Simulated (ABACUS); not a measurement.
Pa: equation of state with PBE

Pa:

```xyz
1
Lattice="-1.9625 1.9625 1.6190 1.9625 -1.9625 1.6190 1.9625 1.9625 -1.6190" Properties=species:S:1:pos:R:3 pbc="T T T"
Pa    0.0000    0.0000    0.0000
```

```
Program             : ABACUS 3.10.1
Task                : equation of state
Functional          : PBE
Potentials or basis : PseudoDojo NC SR 0.4.1 PBE standard, unnamed-code NC actinides
Cutoff              : 1361 eV
Density cutoff      : 5442 eV
Basis               : TZDP LCAO (the cutoffs set its grid)
k mesh              : 11 × 11 × 11
Occupations         : fermi-dirac, width 0.05 eV
Spin                : no spin polarisation
```

The equilibrium volume is 24.74 Å³/atom and the bulk modulus at fixed shape and positions is 100 GPa. The pressure derivative of the bulk modulus is 4.1.

Energy against volume, from the lowest point:
| volume (Å³/atom) | energy (meV/atom) |
| --- | --- |
| 23.944 | 8.02 |
| 24.443 | 0.66 |
| 24.942 | 0.00 |
| 25.441 | 5.43 |
| 25.939 | 16.29 |
| 26.438 | 32.13 |

All runs of the series together: 2.7 min on 4 threads of Intel(R) Xeon(R) Platinum 8175M CPU @ 2.50GHz (Skylake/Cascade Lake), on a shared host.

Caveat: the atomic orbitals were generated for these runs and aren't a published set; the cell was scaled at fixed shape and fractional positions, which overstates the stiffness of a crystal with free parameters, most of all of layers and chains; the basis of atomic orbitals isn't converged, which shifts pressures, moduli and gaps.
